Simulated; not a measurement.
Crystal: YCo5.

```
Y Co
1.0
     4.94200    0.00000    0.00000
    -2.47100    4.27990    0.00000
     0.00000    0.00000    3.97600
Y Co
1 5
Direct
  0.00000 0.00000 0.00000
  0.00000 0.50000 0.50000
  0.50000 0.50000 0.50000
  0.50000 0.00000 0.50000
  0.66667 0.33333 0.00000
  0.33333 0.66667 0.00000
```

Alike in all runs: program unnamed; functional PBE; potentials or basis built-in PAW; cutoff 420 eV (not typed: the program's choice for these potentials); k mesh 5 × 5 × 6; occupations fermi-dirac, width 0.05 eV.

Question: Only the start or the spin constraint differs. Which run ends lowest in energy?
A. collinear spin, program default start; fixed moment 0
B. collinear spin, ferromagnetic start of up to 0.5 μB; fixed moment 2.5
C. collinear spin, ferromagnetic start of up to 1 μB; fixed moment 5
D. collinear spin, ferromagnetic start of up to 2.5 μB; fixed moment 12.5
E. collinear spin, ferromagnetic start of up to 2 μB; fixed moment 10
F. collinear spin, ferromagnetic start of up to 1.5 μB; fixed moment 7.5

Answer: F.

```csv
start,free energy over the lowest (meV/atom),net moment (μB),site or absolute moments (μB),gap
"collinear spin, ferromagnetic start of up to 3 μB; fixed moment 15",1022.5,15.00,"Y +0.52; Co +2.56, +2.51",-
"collinear spin, ferromagnetic start of up to 0.5 μB; fixed moment 2.5",103.9,2.50,"Y -0.07; Co +0.29, +0.97",-
"collinear spin, ferromagnetic start of up to 2.5 μB; fixed moment 12.5",459.3,12.50,"Y +0.25; Co +2.30, +2.25",-
"collinear spin, ferromagnetic start of up to 4 μB; fixed moment 20",3235.3,20.00,"Y +1.17; Co +3.00, +3.06",-
"collinear spin, ferromagnetic start of up to 1.5 μB; fixed moment 7.5",0.0,7.50,"Y -0.18; Co +1.66, +1.62",-
"collinear spin, program default start; fixed moment 0",135.2,0.00,-,-
"collinear spin, ferromagnetic start of up to 2 μB; fixed moment 10",147.6,10.00,"Y +0.02; Co +2.00, +1.96",-
"collinear spin, ferromagnetic start of up to 1 μB; fixed moment 5",51.6,5.00,"Y -0.16; Co +1.10, +1.19",-
```

All polarised runs hold their moment fixed, so the table maps the energy against it. A still lower state may exist.

Caveats: the total moment is fixed, so each spin has its own Fermi level.

Cost: 8 timed runs behind this (PBE single point; inputs of 6 atoms) needed 7.5 to 20 s of wall time each (median 12 s), on 2 threads of Arm Neoverse V1. Launch command: `dft run input.yaml --threads 2 --pin off --max-ram 5632MiB --backend cpu --events-out ev --progress --plain --runs-dir out`. The hosts were shared, and the program was a development build.
